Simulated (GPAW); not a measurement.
Set up this calculation in GPAW 26.7.0, as an ASE script.

```
Task                : equation of state
Functional          : rSCAN
Dispersion          : D3(BJ)
Potentials or basis : GPAW PAW data sets (gpaw-data 1.2.1)
Cutoff              : 600 eV
Basis               : pw
k mesh              : 11 × 11 × 11
Occupations         : fermi-dirac, width 0.05 eV
Spin                : no spin polarisation
Maxiter             : 150
Eos scales          : [0.94, 0.96, 0.98, 1.0, 1.02, 1.04, 1.06]
```

The structure of Al lies in Al.cif:

```cif
data_Al
_cell_length_a 2.86350669
_cell_length_b 2.86350669
_cell_length_c 2.86350669
_cell_angle_alpha 60.00000000
_cell_angle_beta 60.00000000
_cell_angle_gamma 60.00000000
_space_group_name_H-M_alt 'P1'
_space_group_name_Hall 'P 1'
_space_group_IT_number 1
loop_
_space_group_symop_operation_xyz
'x,y,z'
loop_
_atom_site_label
_atom_site_type_symbol
_atom_site_symmetry_multiplicity
_atom_site_Wyckoff_symbol
_atom_site_fract_x
_atom_site_fract_y
_atom_site_fract_z
_atom_site_occupancy
Al1 Al 1 a 0.0000000000 0.0000000000 0.0000000000 1
```

The input as run:

run.py

```python
from ase.calculators.mixing import SumCalculator
from ase.eos import EquationOfState
from ase.io import Trajectory, read
from ase.units import GPa
from dftd3.ase import DFTD3
from gpaw import GPAW, PW

atoms = read('Al.cif')

traj = Trajectory('eos.traj', 'w')
volumes, energies = [], []
for x in [0.94, 0.96, 0.98, 1.0, 1.02, 1.04, 1.06]:
    a = atoms.copy()
    a.set_cell(atoms.cell * x**(1 / 3), scale_atoms=True)
    calc = GPAW(mode=PW(600),
                xc='MGGA_X_RSCAN+MGGA_C_RSCAN',
                kpts={'size': (11, 11, 11), 'gamma': True},
                occupations={'name': 'fermi-dirac', 'width': 0.05},
                nbands=7,
                convergence={'density': 1e-05, 'energy': 1e-05},
                maxiter=150,
                txt=f'eos-{x:.2f}.txt')
    a.calc = SumCalculator([calc, DFTD3(method='rscan', damping='d3bj')])
    energies.append(a.get_potential_energy())
    volumes.append(a.get_volume())
    p = -a.get_stress()[:3].mean() / GPa
    calc.write(f'eos-{x:.2f}.gpw')
    traj.write(a)
    print(f'{x:.2f} {volumes[-1]:10.4f} A^3 {energies[-1]:14.6f} eV {p:9.3f} GPa', flush=True)

v0, e0, B = EquationOfState(volumes, energies, eos='birchmurnaghan').fit()
print(f'V0 = {v0:.4f} A^3, E0 = {e0:.6f} eV, B0 = {B / GPa:.2f} GPa')
```

Potentials or basis: GPAW PAW data sets (gpaw-data 1.2.1), pw.

The run is started by

```sh
$ OMP_NUM_THREADS=1 python run.py
```

It gave:

| Property | Result |
| --- | --- |
| Equilibrium volume | 15.66 Å³/atom (rough: see the caveat) |
| Bulk modulus | 92 GPa (rough) |

Caveat: the minimum lies near or beyond the end of the volumes run; the PAW data sets were made with another functional, which shifts forces and pressure a little.

Wall time 95 s on 1 thread of Arm Neoverse V2 (shared host), peak memory 0.32 GiB.
